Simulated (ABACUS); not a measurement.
Here is an ABACUS 3.10.1 calculation.

Contents of INPUT:

```
INPUT_PARAMETERS
suffix              LaAs
calculation         scf
basis_type          lcao
pseudo_dir          ./
orbital_dir         ./
symmetry            1
dft_functional      pbe
ecutwfc             111
pseudo_rcut         10
nspin               1
nbands              17
ks_solver           genelpa
smearing_method     fd
smearing_sigma      0.00367493
scf_thr             1e-07
scf_nmax            100
mixing_type         broyden
mixing_beta         0.7
cal_force           1
cal_stress          1
out_mul             1
```

Contents of STRU:

```
ATOMIC_SPECIES
La 138.9055 La.upf
As 74.9216 As.upf

NUMERICAL_ORBITAL
La_confined-atom_8au_3s2p2d1f.orb
As_confined-atom_7au_2s2p2d.orb

LATTICE_CONSTANT
1.8897261246

LATTICE_VECTORS
0.0000000000 3.0755000000 3.0755000000
3.0755000000 0.0000000000 3.0755000000
3.0755000000 3.0755000000 0.0000000000

ATOMIC_POSITIONS
Direct

La
0.0
1
0.4913660000 0.4936340000 0.5085850000 1 1 1

As
0.0
1
0.0082380000 -0.0048060000 0.0075660000 1 1 1
```

File KPT:

```
K_POINTS
0
Gamma
8 8 8 0 0 0
```

Potentials or basis: PseudoDojo NC SR 0.4.1 PBE standard, DZP LCAO (the cutoffs set its grid).

The run is started by

```console
$ OMP_NUM_THREADS=1 mpirun -np 4 abacus > log
```

**Question.** Predict the largest force.

**Answer.** 0.233 eV/Å.

**Question.** Predict the Mulliken charges.

**Answer.** La +0.67; As -0.67 e.

Forces on the atoms (eV/Å):
```
La   0.005  0.152  0.177
As  -0.005 -0.152 -0.177
```

Caveat: the atomic orbitals were generated for these runs and aren't a published set. The run has no spin-orbit coupling, so splittings on La are missing.

The PBE single point behind this (2 atoms in its input) took 10 s of wall time on 4 MPI ranks of AMD EPYC 7B13 (Zen 3). The host was shared, so the time is rough.
